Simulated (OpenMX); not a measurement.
# TaF3 in OpenMX: convergence with criterion

The system is TaF3.

```xyz
4
Lattice="3.9012 0.0000 0.0000 0.0000 3.9012 0.0000 0.0000 0.0000 3.9012" Properties=species:S:1:pos:R:3 pbc="T T T"
Ta    0.0059    0.0674    0.0062
F    -0.0817   -0.0406    1.9779
F     0.1111    1.8927    0.1390
F     1.9645   -0.0288    0.0819
```

The cell isn't the ideal one: atoms moved at random, drawn with an rms of 0.1 Å.

- Program: OpenMX 3.8.5
- Task: convergence study
- Functional: LDA
- Potentials or basis: OpenMX 2013 LDA set, Ta7.0-s3p2d2, F6.0-s2p2, grid cutoff 400 Ry
- k mesh: 5 × 5 × 5
- Occupations: fermi-dirac, width 0.05 eV
- Spin: no spin polarisation

These are the settings of the first run; the series varies criterion, with any setting tied to it.

Hardware: 1 thread of Intel(R) Xeon(R) Platinum 8488C (Sapphire Rapids), with other jobs on the host.

| criterion | energy less the tightest run, at zero smearing (meV/atom) | SCF cycles | CPU time (s) | peak memory (GiB) |
| --- | --- | --- | --- | --- |
| 1.0e-3 | -0.01 | 12 | 73 | 0.85 |
| 1.0e-4 | 0.00 | 13 | 74 | 0.85 |
| 1.0e-5 | 0.00 | 13 | 74 | 0.85 |
| 1.0e-6 | 0.00 | 15 | 79 | 0.85 |
| 1.0e-7 | 0.00 | 17 | 82 | 0.85 |
| 1.0e-8 | 0.00 | 19 | 89 | 0.85 |
| 1.0e-9 | 0.00 | 21 | 88 | 0.85 |
| 1.0e-10 | 0.00 | 22 | 90 | 0.85 |

Against the tightest run, the energy stays within 1 meV/atom from 1.0e-3 on. The tightest run that finished is the yardstick and may itself not be fully converged.

Caveat, for the tightest run too: the basis of atomic orbitals isn't converged, which shifts pressures, moduli and gaps. Spin-orbit coupling is left out, which matters for the levels of Ta.
